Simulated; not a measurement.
# GdSF (P4/nmm): equation of state and elastic constants

An exercise on one series of results from a longer session: the logs are not shown, and one member is left open.

Method: DFT PBE, scalar-relativistic, plane waves, PAW.

3 further runs of the same task are left out: 3 that didn't finish.

## Starting point

The structure is tetragonal, space group P4/nmm (No. 129). Conventional cell: a = 3.849 Å, b = 3.849 Å, c = 6.916 Å, α = 90.00°, β = 90.00°, γ = 90.00°. Gd (site symmetry 4mm) is surrounded by 4 F at 2.50 Å and 5 S at 2.86 Å. S (site symmetry 4mm) has 5 Gd at 2.86 Å as nearest neighbours. Around F (site symmetry -4m2) lie 4 Gd at 2.50 Å.

Structure file:

```cif
data_structure
_symmetry_space_group_name_H-M 'P 1'
_symmetry_Int_Tables_number 1
_cell_length_a 3.8495
_cell_length_b 3.8495
_cell_length_c 6.9164
_cell_angle_alpha 90.000
_cell_angle_beta 90.000
_cell_angle_gamma 90.000
_cell_volume 102.49
loop_
_atom_site_label
_atom_site_type_symbol
_atom_site_fract_x
_atom_site_fract_y
_atom_site_fract_z
_atom_site_occupancy
Gd1 Gd 0.50000 0.00000 0.23028 1
Gd2 Gd 0.00000 0.50000 0.76972 1
S1 S 0.50000 0.00000 0.64442 1
S2 S 0.00000 0.50000 0.35558 1
F1 F 0.00000 0.00000 0.00000 1
F2 F 0.50000 0.50000 0.00000 1
```

An earlier run at PBE left this cell at 17.082 Å³/atom and 0.00 GPa (8×8×4 mesh).

Volume factors to run: 0.980, 1.020, 0.960, 1.040, 1.070, 1.100, 0.945.

The first run:

input.yaml reads:

```yaml
crystal:
  lattice:
    - [3.8236399716, 0.0, 0.0]
    - [0.0, 3.8236399716, 0.0]
    - [0.0, 0.0, 6.8699444985]
  atoms:
    - { symbol: Gd, position: [0.5, 0.0, 0.230276909], spin: 7.54 }
    - { symbol: Gd, position: [0.0, 0.5, 0.769723091], spin: 7.54 }
    - { symbol: S, position: [0.5, 0.0, 0.6444233387] }
    - { symbol: S, position: [0.0, 0.5, 0.3555766613] }
    - { symbol: F, position: [0.0, 0.0, 0.0] }
    - { symbol: F, position: [0.5, 0.5, 0.0] }
basis:
  ecutwfc: 420
  ecutrho_ratio: 4
kpoints:
  mp_grid: { grid: [8, 8, 4] }
hamiltonian:
  xc: pbe
scf:
  occupations: { method: gaussian, width: 0.05 }
output:
  forces: true
  stress: true
  eigenvalues: true
  populations: true
magnetization:
  spin_polarized: true
relax:
  f_tol: 0.01
  max_steps: 40
  cell: { stress_tol: 0.1, fix: [volume] }
```

Launch:

```console
> dft run input.yaml --threads 4 --pin off --max-ram 8192MiB --backend cpu --events-out ev --progress --plain --runs-dir out
```

Steps of the session up to this table: Volume × 0.980; At 1.020 of the relaxed volume; At 0.960 of the relaxed volume; At 1.040 of the relaxed volume; Volume × 1.070; Scaling the volume by 1.100; Scaling the volume by 0.945.

One of the session's tables, all rows but one given; the rest of the session is left out.

```
volume (Å³/atom)  energy (meV/atom)  pressure (GPa)  gap (eV)  moment of atom 1 (μB)
          16.142              17.88            6.41      0.96                   6.84
          16.398               9.19            4.47      1.01                   6.85
          16.740                  ?               ?         ?                      ?
          17.082               0.00            0.00      1.10                   6.86
          17.423               2.05           -1.90      1.10                   6.86
          17.765               7.95           -3.60      1.10                   6.86
          18.277              23.15           -5.84      1.08                   6.87
          18.790              44.96           -7.74      1.05                   6.87
```

Q: Estimate the row for volume (Å³/atom) = 16.740 from the others.

Worked estimate for «energy (meV/atom)». A straight line through the neighbours (16.398, 9.19) and (17.082, 0.00) gives 9.19 + (0.00 − 9.19) × (16.740 − 16.398) / (17.082 − 16.398) = 4.60; a parabola fitted to 4 rows on both sides gives 2.26.

**Answer.** energy (meV/atom): 2.22; pressure (GPa): 2.12; gap (eV): 1.08; moment of atom 1 (μB): 6.85. In «energy (meV/atom)» the line misses by +2.38 and the parabola by +0.04.

volume (Å³/atom), energy (meV/atom) and a bar:
```
    16.14       17.9 ############
    16.40        9.2 ######
    16.74        2.2 #
    17.08        0.0 
    17.42        2.0 #
    17.76        8.0 #####
    18.28       23.1 ###############
    18.79       45.0 ##############################
```

Caveats from the session: Warnings in the runs' records: stability check not made.

Timing: 9 of the runs behind this (inputs of 6 atoms) needed 31 s to 5.4 min of wall time each (median 36 s), on 4 threads of Arm Neoverse V2. Of these: PBE fixed-volume relaxation (7 runs), 31 to 37 s each; PBE elastic-constant run, 5.4 min. This isn't a like-for-like benchmark. The hosts were shared with other jobs. The program was a development build.
